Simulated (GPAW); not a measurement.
Runs of GPAW 26.7.0 on Sb. The structure is trigonal, space group R-3m (No. 166). The conventional cell has a = 4.308 Å, b = 4.308 Å, c = 11.274 Å, α = 90.00°, β = 90.00°, γ = 120.00°. Sb (site symmetry 3m) is surrounded by 3 Sb at 2.91 Å. 

| task | level | spin | cell | band path | band points | spin axis theta (degrees) | spin axis phi (degrees) | optimizer | gap on the mesh (eV) | pressure (GPa) | largest force (eV/Å) |
| --- | --- | --- | --- | --- | --- | --- | --- | --- | --- | --- | --- |
| band structure | C09-vdW | SOC, no magnetisation | as given | GLB1,BZGX,QFP1Z,LP | 80 | 90 | 45 | - | 0.27 | - | 0.07 |
| band structure | mBEEF | SOC, no magnetisation | as given | GLB1,BZGX,QFP1Z,LP | 60 | 90 | 45 | - | 0.27 | (a) | 0.01 |
| relaxation of cell and atoms | PBE | off | relaxed | - | - | - | - | LBFGS | 0.38 | 0.1 | - |
| relaxation of cell and atoms | PBE+D4 | off | relaxed to 2 GPa | - | - | - | - | LBFGS | 0.33 | 1.9 | 0.01 |

Alike in all rows: potentials or basis GPAW PAW data sets (gpaw-data 1.2.1), pw; k mesh 5 × 5 × 5; cutoff (eV) 600; smearing fermi-dirac 0.05 eV.

Question: Estimate the missing entries.

Answer: (a) -0.2.

Caveats: spin-orbit coupling was added after a scalar SCF, so levels and gaps hold it while energy, forces, pressure and moments don't (some runs); this program's spin-orbit splittings come out too wide for heavy elements (some runs); the PAW data sets were made with another functional, which shifts forces and pressure a little (some runs); the mesh misses the band edges, which the band path finds closer together (some runs); the real-space grid changes only in steps as the cell moves (some runs); spin-orbit coupling is left out, which moves the levels of the heavy elements (some runs); an odd mesh through Γ misses points on the zone boundary, where band edges often lie (some runs).

A k mesh can miss the band edges, and rows without SOC leave out spin-orbit coupling on Sb.

Wall times with 2 atoms in the input: C09-vdW band structure, 1.7 min; PBE+D4 cell relaxation, 2.1 min; PBE cell relaxation, 3.4 min; mBEEF band structure, 5.1 min. They ran on one thread of Arm Neoverse V1. Each time covers all that its run computed. The hosts were shared with other jobs.
